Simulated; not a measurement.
**ZnTe: optical response**

Aim: for ZnTe, compute the optical spectrum, estimate band transport and compute the clamped-ion elastic constants.

Method: DFT PBEsol, scalar-relativistic, plane waves, PAW.

## 1. The system as given

It takes space group F-43m (No. 216, cubic). The conventional cell has a = 6.066 Å, b = 6.066 Å, c = 6.066 Å, α = 90.00°, β = 90.00°, γ = 90.00°. Zn (site symmetry -43m) has 4 Te at 2.63 Å as nearest neighbours. Around Te (site symmetry -43m) lie 4 Zn at 2.63 Å.

Structure file:

```
Zn Te
1.0
     0.00000    3.03306    3.03306
     3.03306    0.00000    3.03306
     3.03306    3.03306    0.00000
Zn Te
1 1
Direct
  0.00000 0.00000 0.00000
  0.25000 0.25000 0.25000
```

It is the result of an earlier relaxation at this level (volume 27.90 Å³/atom; gap on the mesh: 1.24 eV).

## 2. Dielectric function

Contents of input.yaml:

```yaml
crystal:
  lattice:
    - [0.0, 3.0330649513, 3.0330649513]
    - [3.0330649513, 0.0, 3.0330649513]
    - [3.0330649513, 3.0330649513, 0.0]
  atoms:
    - { symbol: Zn, position: [0.0, 0.0, 0.0] }
    - { symbol: Te, position: [0.25, 0.25, 0.25] }
basis:
  ecutwfc: 420
kpoints:
  mp_grid: { grid: [8, 8, 8] }
hamiltonian:
  xc: pbesol
scf:
  occupations: { method: gaussian, width: 0.01 }
  n_extra_bands: 12
output:
  eigenvalues: true
  optics: { e_range: [0, 14], sigma: 0.1, nscf_kmesh: { grid: [12, 12, 12] } }
checkpoint:
  read: start.run
  write: ck
  compress: false
  write_wavefunctions: false
  write_every: 100000
```

The run is started by

```
> dft run input.yaml --threads 1 --pin off --max-ram 3584MiB --backend cpu --events-out ev --progress --plain --runs-dir out
```

Log, shortened:

```text
Warning: checkpoint.read: basis.xc_grid differs: saved 2, current 1 (points along each axis for each point of the dense box; where the key is left out runs that use forces, runs that use the stress, dielectric runs by a finite field, finite-displacement phonons, runs of [...]
Warning: RAYON_NUM_THREADS=1 ignored (pool sized by the plan → 1); use --threads N
scf.n_extra_bands = 12 over 14 filled bands (N_el = 28.0): the run solves 26 bands
[...]
Pseudopotentials: kind: paw
Pseudopotential: Zn, paw, valence charge 12, recommended cutoff 420 eV (normal), Zn.paw
Pseudopotential: Te, paw, valence charge 16, recommended cutoff 420 eV (normal), Te.paw
Functional definition: PBEsol
[...]
Crystal: 2 atoms, lattice volume = 55.805 Å³
Basis set: ecut = 420 eV, 1067 PW (Γ)
Bands: 26, of which v1, the nominal top of the filled ones, is band 14 counted from 1 (13 counted from 0)
Symmetry: 24 space group operations
Space group: F-43m (ITA 216), of the structure as read, at distance tolerance 3.8e-5 Å
k-points: 29 of 512 (time reversal used)
[...]
SCF iter   1: F=—  HF=-10183.223554 eV  |F-HF|=—  |Δ(HF+E_count)|=         —  Δρ=8.48e-7  dr2=4.08e-10  ethr=2.32e-7  ⟨swp⟩=3.2  Hψ=5911  notcnv=0
[...]
SCF iter   5: F=-10183.223556 eV  HF=-10183.223556 eV  |F-HF|=3.64e-12  |Δ(HF+E_count)|=    0.00e0  Δρ=1.09e-7  dr2=5.33e-12  ethr=1.00e-12  ⟨swp⟩=2.0  Hψ=1294  notcnv=0
[...]
NSCF: frozen V_eff on 72 k-points
[...]
NSCF: frozen V_eff on 1 k-points
SCF converged after 5 iterations
Free energy (F): -10183.223556 eV
[...]
E sigma→0 (E₀):  -10183.223556 eV
Fermi energy:    7.718240 eV
[...]
--- Band table (eV; the first three rows and the last of 29) ---
  k-point 0: bands = ["-29.1141", "-29.1141", "-29.1141", "-29.1033", "-29.1033", "-4.8382", "0.1315", "0.1315", "0.1315", "0.3756", "0.3756", "7.0994", "7.0994", "7.0994", "8.3370", "11.4551", "11.4551", "11.4551", "14.2533", "16.8328", "16.8328", "17.5768", "17.5768", "17.5768", [...]
[...]
```

It took 38 s on 1 thread of Arm Neoverse V2, shared host; peak memory 0.71 GiB.

The spectrum is a sum over interband transitions of independent particles, without local fields or excitons. The solved bands cover transitions up to 12.0 eV in what follows. Bands above them add 0.13 to ε₁ at zero energy, put in as a constant. From optics.tsv, light polarised along x (all directions alike):

```
E (eV)     ε₁     ε₂
   0.5   9.82   0.00
   1.0  10.47   0.00
   1.5  11.63   0.95
   2.0  12.79   1.67
   2.5  16.99   4.11
   3.0  10.31  10.47
   3.5   9.57   8.63
   4.0  13.07  11.16
   4.5  -2.19  27.38
   5.0  -3.87  11.65
   5.5  -1.40   7.97
   6.0  -4.54   8.69
   6.5  -4.45   5.68
   7.0  -3.56   3.98
   7.5  -2.99   3.24
   8.0  -2.44   2.52
   8.5  -2.09   1.99
   9.0  -1.60   1.72
   9.5  -1.29   1.74
  10.0  -1.52   1.42
  10.5  -1.11   1.03
  11.0  -0.84   0.85
  11.5  -0.74   0.85
  12.0  -0.52   0.66
```

## 3. Band transport

input.yaml: that of step 2 with these lines changed.

```diff
@@ -15,7 +15,6 @@
 scf:
-  occupations: { method: gaussian, width: 0.01 }
-  n_extra_bands: 12
+  occupations: { method: gaussian, width: 0.02 }
 output:
   eigenvalues: true
-  optics: { e_range: [0, 14], sigma: 0.1, nscf_kmesh: { grid: [12, 12, 12] } }
+  states_by_energy: {}
 checkpoint:
```

The run is started by

```
> dft run input.yaml --threads 1 --pin off --max-ram 3584MiB --backend cpu --events-out ev --progress --plain --runs-dir out
```

Log, shortened:

```text
Warning: checkpoint.read: basis.xc_grid differs: saved 2, current 1 (points along each axis for each point of the dense box; where the key is left out runs that use forces, runs that use the stress, dielectric runs by a finite field, finite-displacement phonons, runs of [...]
Warning: RAYON_NUM_THREADS=1 ignored (pool sized by the plan → 1); use --threads N
[...]
[... 4 set-up lines as earlier in the session ...]
[...]
Crystal: 2 atoms, lattice volume = 55.805 Å³
Basis set: ecut = 420 eV, 1067 PW (Γ)
Bands: 18, of which v1, the nominal top of the filled ones, is band 14 counted from 1 (13 counted from 0)
[... 2 set-up lines as earlier in the session ...]
k-points: 29 of 512 (time reversal used)
[...]
SCF iter   1: F=—  HF=-10183.223556 eV  |F-HF|=—  |Δ(HF+E_count)|=         —  Δρ=6.06e-7  dr2=1.29e-10  ethr=1.83e-7  ⟨swp⟩=3.1  Hψ=4135  notcnv=0
[...]
SCF iter   2: F=-10183.223556 eV  HF=-10183.223556 eV  |F-HF|=3.53e-10  |Δ(HF+E_count)|=   4.14e-8  Δρ=8.44e-7  dr2=2.43e-10  ethr=1.00e-12  ⟨swp⟩=6.9  Hψ=2538  notcnv=0
[...]
NSCF: frozen V_eff on 8 k-points
SCF converged after 2 iterations
Free energy (F): -10183.223556 eV
[...]
E sigma→0 (E₀):  -10183.223556 eV
Fermi energy:    7.718376 eV
[...]
--- Band table (eV; the first three rows and the last of 29) ---
  k-point 0: bands = ["-29.1141", "-29.1141", "-29.1141", "-29.1033", "-29.1033", "-4.8382", "0.1315", "0.1315", "0.1315", "0.3756", "0.3756", "7.0994", "7.0994", "7.0994", "8.3370", "11.4551", "11.4551", "11.4551"]
[...]
```

Wall time 3.1 min (1 thread of Arm Neoverse V2, shared host); peak memory 1 GiB.

The run writes states_by_energy.tsv. A short post-processing fills those states by a Fermi function and sums the velocity products: constant relaxation time τ, rigid bands.

At 300 K, against doping (cm⁻³); masses are sorted principal values:

| doping | S xx, yy, zz (μV/K) | conductivity masses (m0) |
| --- | --- | --- |
| n 1e18 | -190, -190, -190 | 0.10, 0.10, 0.10 |
| n 1e19 | -60, -60, -60 | 0.12, 0.12, 0.12 |
| n 1e20 | -58, -58, -58 | 0.19, 0.19, 0.19 |
| n 1e21 | -29, -29, -29 | 0.27, 0.27, 0.27 |
| p 1e18 | 544, 544, 544 | 0.48, 0.48, 0.48 |
| p 1e19 | 348, 348, 348 | 0.48, 0.48, 0.48 |
| p 1e20 | 163, 163, 163 | 0.48, 0.48, 0.48 |
| p 1e21 | 45, 45, 45 | 0.53, 0.53, 0.53 |

## 4. Elastic constants, atoms clamped

input.yaml: that of step 3 with these lines changed.

```diff
@@ -15,11 +15,10 @@
 scf:
-  occupations: { method: gaussian, width: 0.02 }
+  occupations: { method: fixed }
 output:
+  forces: true
+  stress: true
   eigenvalues: true
-  states_by_energy: {}
-checkpoint:
-  read: start.run
-  write: ck
-  compress: false
-  write_wavefunctions: false
-  write_every: 100000
+  polarization: {}
+elastic:
+  mode: clamped_ion
+  stencil: two_point
```

The run is started by

```
> dft run input.yaml --threads 1 --pin off --max-ram 3584MiB --backend cpu --events-out ev --progress --plain --runs-dir out
```

Log, shortened:

```text
Warning: RAYON_NUM_THREADS=1 ignored (pool sized by the plan → 1); use --threads N
[...]
[... 4 set-up lines as earlier in the session ...]
[...]
Crystal: 2 atoms, lattice volume = 55.805 Å³
Basis set: ecut = 420 eV, 1067 PW (Γ), exchange–correlation on 60×60×60 points (8 copies of the dense FFT grid, shifted against one another)
Bands: 18, of which v1, the nominal top of the filled ones, is band 14 counted from 1 (13 counted from 0)
[... 2 set-up lines as earlier in the session ...]
k-points: 29 of 512 (time reversal used)
[...]
     2.000e-3       0.0965      -10183.2235070      10   45382   1106
--- Formal polarisation (Berry phase): one branch of a lattice of values; only differences between neighbouring runs are physical ---
  axis  mesh            electronic          ionic      p = total  spread (rad)  least overlap  resolved gap  δp at fixed H ≤   (phases in cycles; p mod 2; gap in eV; gap and δp judge the states as solved, not the mesh's step, its correction or the SCF's stop)
  b1    8×8×8          -0.50000000     4.00000000     3.50000000      0.259727         0.8070        1.2376           5.2e-6
  b2    8×8×8          -0.50000000     4.00000000     3.50000000      0.259727         0.8070        1.2376           5.2e-6
  b3    8×8×8          -0.50000000     4.00000000     3.50000000      0.259727         0.8070        1.2376           5.2e-6
  quantum along a1:   0.15372750 e/Å² =   246.298615 µC/cm²
  quantum along a2:   0.15372750 e/Å² =   246.298615 µC/cm²
  quantum along a3:   0.15372750 e/Å² =   246.298615 µC/cm²
  P = (  0.38045616,   0.38045616,   0.38045616) e/Å² = (  609.557974,   609.557974,   609.557974) µC/cm²  (mod the quanta)
```

Run time: 83 s. Hardware: 1 thread of Arm Neoverse V2, shared host; peak memory 0.54 GiB.

Young's modulus by Cartesian direction:

| direction | E (GPa) |
| --- | --- |
| (1, 0, 0) | 43 |
| (0, 1, 0) | 43 |
| (0, 0, 1) | 43 |
| (1, 1, 0) | 79 |
| (1, 0, 1) | 79 |
| (0, 1, 1) | 79 |
| (1, 1, 1) | 110 |

Proper clamped-ion piezoelectric tensor e (C/m²; columns xx yy zz yz xz xy; signs follow the cell's orientation):

```
x    0.00  0.00  0.00 -0.67  0.00  0.00
y    0.00  0.00  0.00  0.00 -0.67  0.00
z    0.00  0.00  0.00  0.00  0.00 -0.67
```

## 5. What came out

| quantity | value |
| --- | --- |
| highest peak of ε₂ (x) | 28.2 at 4.4 eV |
| reflectivity at 2.2 eV (x) | 0.33 |
| ε₁ at zero energy (x) | 9.65 |
| α passes 10⁴ cm⁻¹ (x) | at 1.4 eV |
| conductivity masses at 10¹⁸ cm⁻³, 300 K (n, p) | 0.10, 0.48 m0 |
| Seebeck at 10¹⁸ cm⁻³, 300 K (n, p) | -190, 544 μV/K |
| C11, C12, C44 (clamped-ion) | 71, 40, 48 GPa |
| B, G, E (Hill) (clamped-ion) | 50, 31, 77 GPa |
| Poisson ratio (clamped-ion) | 0.25 |
| largest piezoelectric component e, in size (clamped-ion) | 0.67 C/m² |

Absorption along x passes 10⁴ cm⁻¹ at 1.4 eV, beside a least direct gap of 1.24 eV on the SCF mesh. With a semilocal gap the whole spectrum lies too low in energy, while excitons, left out here, would move weight downwards. Electrons are the lighter carriers (0.10 against 0.48 m0, harmonic means), so at equal τ they conduct better. With the atoms clamped, the diagonal constants are upper bounds for a structure at a true minimum. These runs have no spin-orbit coupling; with Te it would split and shift bands.
